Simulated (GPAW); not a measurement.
Runs of GPAW 26.7.0 on Mg2Ge. It takes space group Fm-3m (No. 225, cubic). The conventional cell has a = 6.378 Å, b = 6.378 Å, c = 6.378 Å, α = 90.00°, β = 90.00°, γ = 90.00°. Around Ge (site symmetry m-3m) lie 8 Mg at 2.76 Å. Mg (site symmetry -43m) is surrounded by 4 Ge at 2.76 Å. 

```tsv
task	level	potentials or basis	k mesh	band path	band points	gap on the mesh (eV)	pressure (GPa)
band structure	PBEsol	PAW data sets generated in the run's folder for this functional, pw	7 × 7 × 7	GXWKGLUWLK,UX	100	0.21	(b)
single point	TB-mBJ	GPAW PAW data sets for LDA (gpaw-data 1.2.1), pw	8 × 8 × 8	-	-	(a)	-
band structure	r2SCAN	GPAW PAW data sets (gpaw-data 1.2.1), pw	7 × 7 × 7	GXWKGLUWLK,UX	100	0.57	0.0
band structure	LDA	the program's PAW data sets (release 1.2.1) made for this functional, pw	7 × 7 × 7	GXWKGLUWLK,UX	100	0.26	-2.1
```

Alike in all rows: no spin polarisation; cell as given; cutoff (eV) 800; smearing fermi-dirac 0.05 eV.

Task: Estimate the missing entries.

Result: (a) 0.56; (b) -0.2.

Caveats: the mesh misses the band edges, which the band path finds closer together (some runs); the PAW data sets were made with another functional, which shifts forces and pressure a little (some runs); a model potential gives levels but no total energy (some runs).

A k mesh can miss the band edges, and the runs leave out spin-orbit coupling on Ge.

Runs at the PBE level aren't shown here.

Wall time of the runs with 3 atoms in the input: LDA band structure, 1.7 min; PBEsol band structure, 1.7 min; TB-mBJ single point, 1.8 min; r2SCAN band structure, 4.8 min. They ran on one thread of AMD EPYC 7R43 (Zen 3). The times give a sense of scale, and aren't a controlled comparison. The hosts were shared with other jobs.
